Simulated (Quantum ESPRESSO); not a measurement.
# MnSe (Fm-3m) in Quantum ESPRESSO: a series of runs, part 2 of 3

Quantum ESPRESSO 7.5.

## (3) Single point, PBE, collinear spin, ferromagnetic start, 19.22 Å³/atom

pw.in reads:

```
&CONTROL
  calculation = 'scf'
  prefix = 'pwscf'
  outdir = './tmp'
  pseudo_dir = './pseudo'
  tprnfor = .true.
  tstress = .true.
  disk_io = 'nowf'
/
&SYSTEM
  ibrav = 0
  nat = 2
  ntyp = 2
  ecutwfc = 96
  nbnd = 26
  occupations = 'smearing'
  smearing = 'fd'
  degauss = 0.00367493
  nspin = 2
  starting_magnetization(1) = 0
  starting_magnetization(2) = 0.2667
/
&ELECTRONS
  conv_thr = 4d-10
  electron_maxstep = 120
  mixing_beta = 0.3
/
ATOMIC_SPECIES
Se    78.9710 Se.upf
Mn    54.9380 Mn.upf
CELL_PARAMETERS angstrom
   0.0000000000    2.6784741167    2.6784741167
   2.6784741167    0.0000000000    2.6784741167
   2.6784741167    2.6784741167    0.0000000000
ATOMIC_POSITIONS crystal
Se     0.5000000000    0.5000000000    0.5000000000
Mn     0.0000000000    0.0000000000    0.0000000000
K_POINTS automatic
8 8 8 0 0 0
```

Potentials or basis: PseudoDojo 0.4.1 SR PBE standard.

On the command line:

```
OMP_NUM_THREADS=1 pw.x -in pw.in > pw.out
```

pw.out:

```text
This program is part of the open-source Quantum ESPRESSO suite
     for quantum simulation of materials; please cite
         "P. Giannozzi et al., J. Phys.:Condens. Matter 21 395502 (2009);
         "P. Giannozzi et al., J. Phys.:Condens. Matter 29 465901 (2017);
         "P. Giannozzi et al., J. Chem. Phys. 152 154105 (2020);
     in publications or presentations arising from this work. More details at

     Message from routine setup:
     using ibrav=0 with symmetry is DISCOURAGED, use correct ibrav instead

     G-vector sticks info
     --------------------
     sticks:   dense  smooth     PW     G-vecs:    dense   smooth      PW
     Sum        1369    1369    397                33079    33079    5161

     Using Slab Decomposition

     bravais-lattice index     =            0
     lattice parameter (alat)  =       7.1582  a.u.
     unit-cell volume          =     259.3516 (a.u.)^3
     number of atoms/cell      =            2
     number of atomic types    =            2
     number of electrons       =        31.00
     number of Kohn-Sham states=           26
     kinetic-energy cutoff     =      96.0000  Ry
     charge density cutoff     =     384.0000  Ry
     scf convergence threshold =      4.0E-10
     mixing beta               =       0.3000
     number of iterations used =            8  plain     mixing
     Exchange-correlation= PBE
                           (   1   4   3   4   0   0   0)

     celldm(1)=   7.158159  celldm(2)=   0.000000  celldm(3)=   0.000000
     celldm(4)=   0.000000  celldm(5)=   0.000000  celldm(6)=   0.000000

     crystal axes: (cart. coord. in units of alat)
               a(1) = (   0.000000   0.707107   0.707107 )
               a(2) = (   0.707107   0.000000   0.707107 )
               a(3) = (   0.707107   0.707107   0.000000 )

     reciprocal axes: (cart. coord. in units 2 pi/alat)
               b(1) = ( -0.707107  0.707107  0.707107 )
               b(2) = (  0.707107 -0.707107  0.707107 )
               b(3) = (  0.707107  0.707107 -0.707107 )

     PseudoPot. # 1 for Se read from file:
     Se.upf
     Pseudo is Norm-conserving + core correction, Zval = 16.0
     Generated using ONCVPSP code by D. R. Hamann
     Using radial grid of 1214 points,  6 beta functions with:
                l(1) =   0
                l(2) =   0
                l(3) =   1
[... 196 lines left out ...]
     ethr =  3.58E-12,  avg # of iterations =  1.9

     Magnetic moment per site  (integrated on atomic sphere of radius R)
     atom   1 (R=0.292)  charge= 14.2689  magn=  0.1089
     atom   2 (R=0.292)  charge= 13.3399  magn=  4.2254

     End of self-consistent calculation

 ------ SPIN UP ------------

          k = 0.0000 0.0000 0.0000 (  4111 PWs)   bands (ev):

   -69.6112 -38.5116 -38.5116 -38.5116 -35.8476 -35.8476 -35.8394 -35.8394
   -35.8394  -2.5613   8.6877   8.6877   8.6877   8.7852   8.7852  10.7625
    10.7625  10.7625  13.6421  20.6441  20.6441  20.6441  21.8180  23.0917
    23.0917  23.0917
[... 178 lines left out ...]
   -69.6108 -38.5159 -38.5149 -38.5139 -35.8473 -35.8464 -35.8390 -35.8390
   -35.8386  -1.1189   6.2344   7.0870   7.4906   9.1158   9.1705   9.6547
     9.6971  11.0963  16.1805  17.7206  19.4692  20.4405  23.7602  24.0733
    27.8445  29.1413

          k =-0.7071 0.1768-0.0000 (  4128 PWs)   bands (ev):

   -69.6108 -38.5163 -38.5142 -38.5141 -35.8476 -35.8469 -35.8394 -35.8386
   -35.8385  -1.0868   6.4972   7.6767   7.7178   9.2411   9.2562   9.3137
     9.4980   9.8648  14.0393  17.8655  21.2777  21.7529  24.3241  26.4725
    27.6206  28.2810

          k =-0.7071 0.3536 0.0000 (  4128 PWs)   bands (ev):

   -69.6108 -38.5153 -38.5153 -38.5145 -35.8476 -35.8465 -35.8390 -35.8390
   -35.8385  -1.0368   6.9697   6.9697   7.1441   9.2564   9.3886   9.3886
     9.5467   9.9383  16.3510  18.3964  19.5080  19.5080  25.3725  25.3725
    27.6242  28.6018

 ------ SPIN DOWN ----------

          k = 0.0000 0.0000 0.0000 (  4111 PWs)   bands (ev):

   -65.3795 -35.8114 -35.8114 -35.8051 -35.8051 -35.8051 -34.0212 -34.0212
   -34.0212  -2.3437  10.9313  10.9313  10.9313  12.5232  12.5232  12.5232
    12.5841  12.5841  14.5891  21.7153  21.7153  21.7153  21.9717  24.5965
    24.5965  24.5965
[... 178 lines left out ...]
   -65.3790 -35.8125 -35.8117 -35.8048 -35.8048 -35.8044 -34.0263 -34.0256
   -34.0217  -0.9608   6.9179   7.7041   8.7872  13.1829  13.2079  13.4090
    13.6721  14.2066  17.5346  18.6673  20.0277  21.2612  24.3052  25.0624
    29.0196  29.7968

          k =-0.7071 0.1768-0.0000 (  4128 PWs)   bands (ev):

   -65.3790 -35.8117 -35.8113 -35.8052 -35.8044 -35.8042 -34.0276 -34.0247
   -34.0236  -0.9107   6.8659   8.4748   8.5919  12.2365  13.1772  13.5846
    13.6499  13.6543  15.4538  19.1224  22.1155  22.4114  25.4139  26.9912
    27.6855  29.0555

          k =-0.7071 0.3536 0.0000 (  4128 PWs)   bands (ev):

   -65.3790 -35.8122 -35.8113 -35.8048 -35.8048 -35.8042 -34.0262 -34.0262
   -34.0229  -0.8717   7.5060   7.5060   8.1409  13.2002  13.2002  13.2671
    13.6156  13.6505  17.8642  19.4134  20.1330  20.1330  26.3153  26.3153
    27.6716  29.2966

     the Fermi energy is    12.3003 ev

!    total energy              =    -460.36765222 Ry
     estimated scf accuracy    <          9.5E-11 Ry
     smearing contrib. (-TS)   =      -0.00032706 Ry
     internal energy E=F+TS    =    -460.36732515 Ry

     The total energy is F=E-TS. E is the sum of the following terms:
     one-electron contribution =    -232.44104131 Ry
     hartree contribution      =     126.82520259 Ry
     xc contribution           =     -85.23197987 Ry
     ewald contribution        =    -269.51950656 Ry

     total magnetization       =     4.67 Bohr mag/cell
     absolute magnetization    =     4.67 Bohr mag/cell

     convergence has been achieved in  12 iterations

     Forces acting on atoms (cartesian axes, Ry/au):

     atom    1 type  1   force =    -0.00000000    0.00000000   -0.00000000
     atom    2 type  2   force =     0.00000000   -0.00000000    0.00000000

     Total force =     0.000000     Total SCF correction =     0.000000

     Computing stress (Cartesian axis) and pressure

          total   stress  (Ry/bohr**3)                   (kbar)     P=       18.50
   0.00012575   0.00000000  -0.00000000           18.50        0.00       -0.00
  -0.00000000   0.00012575  -0.00000000           -0.00       18.50       -0.00
  -0.00000000  -0.00000000   0.00012575           -0.00       -0.00       18.50

=------------------------------------------------------------------------------=
   JOB DONE.
=------------------------------------------------------------------------------=
```

Run time: 2.1 min. Hardware: 1 thread of Arm Neoverse V1, shared host; peak memory 0.17 GiB.

Results:

```
Free energy                                           : -6263.6210 eV
Pressure                                              : 1.8 GPa
Band gap on the k mesh                                : none (metal or under the smearing width)
Net moment                                            : 4.67 μB per cell
Absolute moment                                       : 4.67 μB per cell
Site moments                                          : Se +0.11; Mn +4.23 μB
Valence electrons inside the program's atomic spheres : Se 14.27; Mn 13.34
```

Caveat: a cell with one magnetic atom can't hold antiferromagnetic order, which such compounds often take; semilocal functionals often make such compounds metallic where correlation or magnetic order opens a gap, which also shifts bond lengths.

## (4) Single point, PBE, collinear spin, ferromagnetic start, 19.62 Å³/atom

pw.in, as its differences from that of step 3:

```diff
@@ -31,5 +31,5 @@
 CELL_PARAMETERS angstrom
-   0.0000000000    2.6784741167    2.6784741167
-   2.6784741167    0.0000000000    2.6784741167
-   2.6784741167    2.6784741167    0.0000000000
+   0.0000000000    2.6973372320    2.6973372320
+   2.6973372320    0.0000000000    2.6973372320
+   2.6973372320    2.6973372320    0.0000000000
 ATOMIC_POSITIONS crystal
```

On the command line:

```
OMP_NUM_THREADS=1 pw.x -in pw.in > pw.out
```

Run time: 2.1 min. Hardware: 1 thread of Arm Neoverse V1, shared host; peak memory 0.18 GiB.

Results (log left out):

```
Free energy                                           : -6263.6265 eV
Pressure                                              : 0.3 GPa
Band gap on the k mesh                                : none (metal or under the smearing width)
Net moment                                            : 4.69 μB per cell
Absolute moment                                       : 4.69 μB per cell
Site moments                                          : Se +0.11; Mn +4.25 μB
Valence electrons inside the program's atomic spheres : Se 14.31; Mn 13.35
```

Caveat: a cell with one magnetic atom can't hold antiferromagnetic order, which such compounds often take; semilocal functionals often make such compounds metallic where correlation or magnetic order opens a gap, which also shifts bond lengths.

## (5) Single point, PBE, collinear spin, ferromagnetic start, 20.03 Å³/atom

pw.in, as its differences from that of step 4:

```diff
@@ -31,5 +31,5 @@
 CELL_PARAMETERS angstrom
-   0.0000000000    2.6973372320    2.6973372320
-   2.6973372320    0.0000000000    2.6973372320
-   2.6973372320    2.6973372320    0.0000000000
+   0.0000000000    2.7159401456    2.7159401456
+   2.7159401456    0.0000000000    2.7159401456
+   2.7159401456    2.7159401456    0.0000000000
 ATOMIC_POSITIONS crystal
```

On the command line:

```
OMP_NUM_THREADS=1 pw.x -in pw.in > pw.out
```

It took 2.1 min on 1 thread of Arm Neoverse V1, shared host; peak memory 0.18 GiB.

It converged, with:

* Free energy: -6263.6250 eV
* Pressure: -0.9 GPa
* Band gap on the k mesh: none (metal or under the smearing width)
* Net moment: 4.72 μB per cell
* Absolute moment: 4.72 μB per cell
* Site moments: Se +0.11; Mn +4.29 μB
* Valence electrons inside the program's atomic spheres: Se 14.34; Mn 13.36

Caveat: a cell with one magnetic atom can't hold antiferromagnetic order, which such compounds often take; semilocal functionals often make such compounds metallic where correlation or magnetic order opens a gap, which also shifts bond lengths.

## (6) Single point, PBE, collinear spin, ferromagnetic start, 20.44 Å³/atom

pw.in, as its differences from that of step 5:

```diff
@@ -31,5 +31,5 @@
 CELL_PARAMETERS angstrom
-   0.0000000000    2.7159401456    2.7159401456
-   2.7159401456    0.0000000000    2.7159401456
-   2.7159401456    2.7159401456    0.0000000000
+   0.0000000000    2.7342916492    2.7342916492
+   2.7342916492    0.0000000000    2.7342916492
+   2.7342916492    2.7342916492    0.0000000000
 ATOMIC_POSITIONS crystal
```

Potentials or basis: PseudoDojo 0.4.1 SR PBE standard.

On the command line:

```
OMP_NUM_THREADS=1 pw.x -in pw.in > pw.out
```

Wall time 2.1 min (1 thread of Arm Neoverse V1, shared host); peak memory 0.18 GiB.

It converged, with:

```
Free energy                                           : -6263.6181 eV
Pressure                                              : -1.9 GPa
Band gap on the k mesh                                : none (metal or under the smearing width)
Net moment                                            : 4.76 μB per cell
Absolute moment                                       : 4.76 μB per cell
Site moments                                          : Se +0.11; Mn +4.32 μB
Valence electrons inside the program's atomic spheres : Se 14.38; Mn 13.37
```

Caveat: a cell with one magnetic atom can't hold antiferromagnetic order, which such compounds often take; semilocal functionals often make such compounds metallic where correlation or magnetic order opens a gap, which also shifts bond lengths.

## (7) Single point, PBE, collinear spin, ferromagnetic start, 20.85 Å³/atom

pw.in, as its differences from that of step 6:

```diff
@@ -31,5 +31,5 @@
 CELL_PARAMETERS angstrom
-   0.0000000000    2.7342916492    2.7342916492
-   2.7342916492    0.0000000000    2.7342916492
-   2.7342916492    2.7342916492    0.0000000000
+   0.0000000000    2.7524000686    2.7524000686
+   2.7524000686    0.0000000000    2.7524000686
+   2.7524000686    2.7524000686    0.0000000000
 ATOMIC_POSITIONS crystal
```

On the command line:

```
OMP_NUM_THREADS=1 pw.x -in pw.in > pw.out
```

Wall time 2.2 min (1 thread of Arm Neoverse V1, shared host); peak memory 0.18 GiB.

Results (log left out):

| Item | Value |
| --- | --- |
| Free energy | -6263.6066 eV |
| Pressure | -2.7 GPa |
| Band gap on the k mesh | none (metal or under the smearing width) |
| Net moment | 4.80 μB per cell |
| Absolute moment | 4.80 μB per cell |
| Site moments | Se +0.12; Mn +4.36 μB |
| Valence electrons inside the program's atomic spheres | Se 14.42; Mn 13.37 |

Caveat: a cell with one magnetic atom can't hold antiferromagnetic order, which such compounds often take; semilocal functionals often make such compounds metallic where correlation or magnetic order opens a gap, which also shifts bond lengths.

## (8) Single point, PBE, collinear spin, ferromagnetic start, 21.26 Å³/atom

pw.in, as its differences from that of step 7:

```diff
@@ -31,5 +31,5 @@
 CELL_PARAMETERS angstrom
-   0.0000000000    2.7524000686    2.7524000686
-   2.7524000686    0.0000000000    2.7524000686
-   2.7524000686    2.7524000686    0.0000000000
+   0.0000000000    2.7702732972    2.7702732972
+   2.7702732972    0.0000000000    2.7702732972
+   2.7702732972    2.7702732972    0.0000000000
 ATOMIC_POSITIONS crystal
```

On the command line:

```
OMP_NUM_THREADS=1 pw.x -in pw.in > pw.out
```

Wall time 2.4 min (1 thread of Arm Neoverse V1, shared host); peak memory 0.19 GiB.

The run converged. Its results:

| Item | Value |
| --- | --- |
| Free energy | -6263.5910 eV |
| Pressure | -3.4 GPa |
| Band gap on the k mesh | none (metal or under the smearing width) |
| Net moment | 4.85 μB per cell |
| Absolute moment | 4.85 μB per cell |
| Site moments | Se +0.12; Mn +4.40 μB |
| Valence electrons inside the program's atomic spheres | Se 14.45; Mn 13.38 |

Caveat: a cell with one magnetic atom can't hold antiferromagnetic order, which such compounds often take; semilocal functionals often make such compounds metallic where correlation or magnetic order opens a gap, which also shifts bond lengths.

## (9) Single point, PBE, collinear spin, ferromagnetic start, 21.67 Å³/atom

pw.in, as its differences from that of step 8:

```diff
@@ -31,5 +31,5 @@
 CELL_PARAMETERS angstrom
-   0.0000000000    2.7702732972    2.7702732972
-   2.7702732972    0.0000000000    2.7702732972
-   2.7702732972    2.7702732972    0.0000000000
+   0.0000000000    2.7879188258    2.7879188258
+   2.7879188258    0.0000000000    2.7879188258
+   2.7879188258    2.7879188258    0.0000000000
 ATOMIC_POSITIONS crystal
```

Potentials or basis: PseudoDojo 0.4.1 SR PBE standard.

On the command line:

```
OMP_NUM_THREADS=1 pw.x -in pw.in > pw.out
```

Run time: 2.3 min. Hardware: 1 thread of Arm Neoverse V1, shared host; peak memory 0.19 GiB.

Results (log left out):

```yaml
Free_energy: -6263.5717 eV
Pressure: -4.1 GPa
Band_gap_on_the_k_mesh: none (metal or under the smearing width)
Net_moment: 4.88 μB per cell
Absolute_moment: 4.88 μB per cell
Site_moments: Se +0.13; Mn +4.43 μB
Valence_electrons_inside_the_program's_atomic_spheres: Se 14.49; Mn 13.38
```

Caveat: a cell with one magnetic atom can't hold antiferromagnetic order, which such compounds often take; semilocal functionals often make such compounds metallic where correlation or magnetic order opens a gap, which also shifts bond lengths.

## (10) Equation of state, PBE, collinear spin, ferromagnetic start

Potentials or basis: PseudoDojo 0.4.1 SR PBE standard.

No new run: the results of the series are fitted here.

Results:

```yaml
Equilibrium_volume: 19.74 Å³/atom
Bulk_modulus: 59 GPa
Pressure_derivative_of_the_bulk_modulus: "6.5 (rough: it moves with the points fitted)"
```

Energy against volume, from the lowest point:
```tsv
volume (Å³/atom)	energy (meV/atom)
19.216	2.75
19.625	0.00
20.034	0.73
20.443	4.19
20.851	9.95
21.260	17.72
21.669	27.38
```

(Continued in part 3 of 3.)
